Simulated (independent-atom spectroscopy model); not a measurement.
**BaSi₃Pt: electron backscattering and penetration**

Material: BaSi₃Pt, density 6.957 g/cm³ (from a DFT-relaxed cell). Monte Carlo simulation with 6000 electron tracks, free-atom Dirac elastic cross sections and the Joy-Luo stopping power; no straggling, secondaries or channelling.

Beam tilt 70° from the normal.

```
beam (keV)  backscatter coefficient  mean exit energy / beam energy  depth holding 99 % of tracks (nm)  median deposition depth (nm)  radius holding 90 % of exits (nm)
         3                     0.60                            0.78                                 69                            14                                 40
        10                     0.63                            0.83                                400                            96                                230
        30                     0.66                            0.85                               2400                           610                               1300
```

Run: 0.88 s of CPU time on 1 thread of Intel(R) Xeon(R) Processor @ 2.60GHz (shared host), peak memory 0.87 GiB.
